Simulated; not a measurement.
**rocksalt-structured YP**

**What was measured.** A cell as deposited of cubic YP (space group Fm-3m), temperature not stated, from the Crystallography Open Database (1991), has a = 5.652 Å and 22.57 Å³/atom.

The computed numbers are results of PBEsol, scalar-relativistic (no spin polarisation) in a plane-wave PAW code at 420 eV, 10×10×10 k-mesh, Gaussian smearing of 0.05 eV; PAW files: the program's generated set soft_2.

```cif
data_structure
_symmetry_space_group_name_H-M 'Fm-3m'
_symmetry_Int_Tables_number 225
_cell_length_a 5.6040
_cell_length_b 5.6040
_cell_length_c 5.6040
_cell_angle_alpha 90.000
_cell_angle_beta 90.000
_cell_angle_gamma 90.000
_cell_volume 175.99
loop_
_atom_site_label
_atom_site_type_symbol
_atom_site_symmetry_multiplicity
_atom_site_Wyckoff_symbol
_atom_site_fract_x
_atom_site_fract_y
_atom_site_fract_z
_atom_site_occupancy
Y1 Y 4 b 0.50000 0.00000 0.00000 1
P1 P 4 a 0.00000 0.00000 0.00000 1
```

The start was a prototype's sites filled with these elements; the Crystallography Open Database holds the compound in this structure.

The cell above was scaled in volume, its shape and atoms being fixed by the lattice's symmetry. Energies are counted from the cell above.

```csv
V (Å³/atom),ΔE (meV/atom),P from the stress (GPa)
21.119,10.42,3.99
21.559,2.45,1.87
21.999,0.00,-0.03
22.439,2.49,-1.74
22.879,9.44,-3.31
```

Problem. Do the energies and the pressures agree? Compare −ΔE/ΔV between neighbouring points (1 meV/Å³ = 0.1602 GPa) with the mean of their pressures.

Solution. 
| interval (Å³/atom) | −ΔE/ΔV (GPa) | mean P (GPa) |
| --- | --- | --- |
| 21.12 to 21.56 | 2.9 | 2.9 |
| 21.56 to 22.00 | 0.9 | 0.9 |
| 22.00 to 22.44 | -0.9 | -0.9 |
| 22.44 to 22.88 | -2.5 | -2.5 |
They differ by 0.03 GPa at most.

Problem. What do the two routes give for V0, B0 and B0′?

Solution. A third-order Birch–Murnaghan fit of the energies: V0 = 21.99 Å³/atom, B0 = 90 GPa, B0′ = 4.3. A polynomial of P in ln V, with B = −dP/d ln V at P = 0: V0 = 21.99 Å³/atom, B0 = 90 GPa, B0′ = 4.0.

B0·V0 = 90.3 GPa × 21.99 Å³ = 12.39 eV/atom sets the scale: near the minimum ΔE ≈ ½ B0 V0 x², with x = V/V0 − 1, and a pressure of 0.9 GPa squeezes the volume by about 1 %. At the ends of the curve: x = −4.0 % predicts 9.7 meV/atom and the run gives 10.4; x = +4.0 % predicts 10.1 meV/atom and the run gives 9.4. The lopsidedness is anharmonic: atoms resist being pushed together more than being pulled apart.

**Against experiment.** PBEsol gives 5.604 Å and 22.00 Å³/atom, −2.5 % in volume (−0.8 % in length) from the database's cell. PBEsol was built to cure PBE's overestimate of volumes, and the static lattice lacks thermal expansion. The database's entry may also be off. The run is a metal.

The energy and stress routes both give a bulk modulus of 90 GPa, so the equation of state is numerically sound. That agreement doesn't test the PAW potentials, however, because both routes share them. The volume deviation of −2.5 % is probably too large for missing thermal expansion alone, and the potentials may contribute alongside the functional and the measured reference.

The stiffness fits a polar rocksalt lattice in which electrostatic attraction and Y 4d–P 3p covalency are balanced by short-range repulsion between the ions. Formally, Y³⁺ and P³⁻ leave no electrons over for a conduction band, so the metallic result suggests a semimetallic overlap between P 3p states at the top of the valence band and Y 4d states at the bottom of the conduction band, rather than a conventional, broadly filled metal band. Semilocal functionals tend to exaggerate such overlaps, so the result doesn't settle whether real YP is a semimetal or a narrow-gap semiconductor. The minimum shows stability against uniform volume change only, not against shear or competing structures.

Cost: 5 of the runs behind this (PBEsol single point; inputs of 2 atoms) took 1.1 to 3.5 s of wall time each (median 1.1 s), on 4 threads (processor not recorded). Launch command: `dft run input.yaml --threads 4 --pin off --max-ram 4096MiB --backend cpu --events-out ev --progress --plain --runs-dir out`. The program was a development build.
